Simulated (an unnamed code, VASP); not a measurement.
## Zr: VASP beside the unnamed code

```xyz
2
Lattice="3.3160 0.0000 0.0000 -1.6580 2.8717 0.0000 0.0000 0.0000 5.2807" Properties=species:S:1:pos:R:3 pbc="T T T"
Zr    0.0000    1.9145    1.3202
Zr    1.6580    0.9572    3.9606
```

Alike in both runs: task single point; functional PBE; dispersion D4; k mesh 8 × 8 × 5; occupations fermi-dirac, width 0.05 eV; no spin polarisation.

|  | VASP | unnamed code |
| --- | --- | --- |
| version | VASP 6.6.1 | unnamed code |
| potentials or method | VASP PAW PBE potentials, release 64 (Zr_sv) | plane waves, norm-conserving potentials |
| plane-wave cutoff (eV) | 520 | 898 |
| valence electrons in the cell | 24 | 24 |

```csv
,VASP,unnamed code,unnamed code less VASP
pressure (GPa),-7.1,-7.1,+0.03
largest component of the traceless stress (GPa),0.18,0.19,+0.004
dispersion energy (meV/atom),-189.4,-189.5,-0.13
```

The unnamed code warned: «stress_scf_threshold_loose».

Caveats: pairwise dispersion overbinds metals, which lowers pressure and volume.
